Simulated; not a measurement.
Level of theory: DFT PBE, scalar-relativistic, plane waves, PAW. Cutoff 420 eV, Γ-centred meshes of about 0.25 Å⁻¹ or finer for metals and 0.3 Å⁻¹ for insulators (2π included), Gaussian smearing. No spin polarisation. Cell and atoms relax within the symmetry of the start, first on a coarse mesh.

One candidate of a structure search for Cs2S3 was a random cell (Amm2), with a guessed size:

```
CELL_PARAMETERS angstrom
4.56812 0.00000 0.00000
0.00000 4.70750 5.00484
0.00000 -4.70750 5.00484
ATOMIC_POSITIONS crystal
Cs 0.50000 0.12233 0.12233
Cs 0.00000 0.85922 0.85922
S 0.50000 0.81332 0.55064
S 0.50000 0.55064 0.81332
S 0.50000 0.53858 0.53858
```

Task: Where does the relaxation end?

Result: It goes from Amm2 at 43.1 Å³/atom to Amm2 at 52.6 Å³/atom. Conventional cell: a = 6.350 Å, b = 9.969 Å, c = 8.314 Å. Around Cs on its first site lie 4 S at 3.47–3.57 Å and 1 S at 3.90 Å; Cs on its second site is surrounded by 2 S at 3.32 Å and 4 S at 3.60 Å; S on a site of symmetry m has 1 S at 2.09 Å, 1 S at 3.33 Å and 4 Cs at 3.47–3.60 Å; around S on a site of symmetry mm2 lie 2 S at 2.09 Å, 2 Cs at 3.32 Å and 1 Cs at 3.90 Å.

```xyz
5
Lattice="6.3496 0.0000 0.0000 0.0000 4.9847 4.1572 0.0000 -4.9847 4.1572" Properties=species:S:1:pos:R:3 pbc="T T T"
Cs    3.1748    0.0000    0.9750
Cs    0.0000    0.0000    5.8613
S     3.1748    1.6667    6.1337
S     3.1748   -1.6667    6.1337
S     3.1748    0.0000    4.8756
```

Task: Compare it with the best structure found for Cs2S3 at this level.

Result: It lies 93 meV/atom above the lowest cell, into which a cell as deposited in COD also relaxes. Space group Cmc2_1 (No. 36), orthorhombic, a = 7.826 Å, b = 11.231 Å, c = 8.388 Å. Around Cs on its first site lie 7 S at 3.49–3.74 Å and 1 Cs at 4.03 Å; around Cs on its second site lie 7 S at 3.42–3.71 Å, 1 Cs at 4.03 Å and 1 S at 4.14 Å; S on a site of symmetry 1 is surrounded by 1 S at 2.10 Å, 1 S at 3.41 Å and 6 Cs at 3.55–3.74 Å; S on a site of symmetry m has 2 S at 2.10 Å, 2 Cs at 3.42–3.49 Å, 2 S at 4.10 Å and 1 Cs at 4.14 Å. Counting S atoms around Cs (those within 1.25 times the shortest such distance or 1.15 times the sum of covalent radii; a plus sign parts nearer from farther groups; a slash parts the counts of unlike sites), the guess's end has Cs 4+1/6 and the lowest cell has Cs 7/7+1. The guess's end and the lowest cell both hold S–S units of three or more atoms. The lowest cell has 36.9 Å³/atom and a gap of 1.37 eV on its mesh, against a gap of 1.59 eV for the guess's end. A kick test shows the guess's end to be a saddle point or a shallow minimum.

Kohn–Sham gaps at this level usually fall short of measured ones. Forms with larger cells weren't tried and may lie lower. Some types were kept out of the candidates beforehand, so the set may lack a known form.

Run times: 5 of the runs behind this (PBE cell relaxation; inputs of 5 to 10 atoms) needed 19 s to 2.7 min of wall time each (median 1.9 min), on one thread of Intel Xeon Platinum 8488C (Sapphire Rapids). Launch command: `dft run input.yaml --threads 1 --pin off --max-ram 2560MiB --backend cpu --events-out ev --progress --plain --runs-dir out`. The hosts were shared with other jobs. The program was a development build.
